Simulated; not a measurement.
## Putting K into VS2

These are results of DFT PBE+D3(BJ), scalar-relativistic, plane waves, PAW, not measurements.

Cutoff 420 eV; k points 12×12×6 on the computed 3-atom cell (Γ-centred); Gaussian smearing, width 0.10 eV; no spin polarisation for the host; each changed cell takes a mesh and smearing chosen by its own gap and starts from the host's moments or customary ones, or runs without spin. Cells and atoms are relaxed to the nearest stationary point that keeps the symmetry of their start (forces under 0.02 to 0.04 eV/Å, stress under 0.1 to 0.2 GPa); energies are at zero smearing, without zero-point or thermal terms.

Relaxed host (gap on the mesh 0 eV):

```xyz
3
Lattice="3.1394 0.0000 0.0000 -1.5697 2.7188 0.0000 0.0000 0.0000 5.6167" Properties=species:S:1:pos:R:3 pbc="T T T"
V     0.0000    0.0000    0.0000
S     1.5697    0.9063    4.1496
S     0.0000    1.8126    1.4672
```

Cases: (1) 1 K in a 2×2×1 repeat of the cell, at (0.000 0.000 0.500) in fractions of that repeat, 2.25 Å from the nearest atom of the relaxed host.

Q: Give the energy per K taken from K metal (negative: uptake is favourable), the mean voltage, the swelling and the final surroundings.

A:
| case | formula | energy per K (eV) | mean voltage (V) | ΔV (%) | principal strains (%) | nearest host atoms of the first K | gap (eV) |
| --- | --- | --- | --- | --- | --- | --- | --- |
| 1 | KV4S8 | -1.91 | 1.91 | +43.3 | +42.2 +0.4 +0.4 | 6 (S) from 3.12 Å | 0 |

Each ion keeps what symmetry its start has, so a lower place off a symmetric site can be missed, above all for H. A semilocal functional without a U can close the gap of a host with open d shells.

Voltages count 1 electron per K and hold for the ions inside the host, not for its break-up into other phases.

Relaxed structure of case 1:

```cif
data_structure
_symmetry_space_group_name_H-M 'P-3m1'
_symmetry_Int_Tables_number 164
_cell_length_a 6.3036
_cell_length_b 6.3036
_cell_length_c 7.9851
_cell_angle_alpha 90.000
_cell_angle_beta 90.000
_cell_angle_gamma 120.000
_cell_volume 274.78
loop_
_atom_site_label
_atom_site_type_symbol
_atom_site_symmetry_multiplicity
_atom_site_Wyckoff_symbol
_atom_site_fract_x
_atom_site_fract_y
_atom_site_fract_z
_atom_site_occupancy
V1 V 1 a 0.00000 0.00000 0.00000 1
V2 V 3 e 0.00000 0.50000 0.00000 1
S1 S 6 i 0.33565 0.16783 0.81575 1
S2 S 2 d 0.33333 0.66667 0.81421 1
K1 K 1 b 0.00000 0.00000 0.50000 1
```

Spin polarisation was left out, and a magnetic state may lie lower. In KV4S8 a bond of the host changes by more than 0.6 Å or the volume by a third: the framework has rearranged or swollen or shrunk strongly, and the figure may no longer describe a topotactic step.

Cost: 2 runs of about 0.89 core-minutes in all, on Intel Xeon Platinum 8581C (Emerald Rapids) (shared hosts).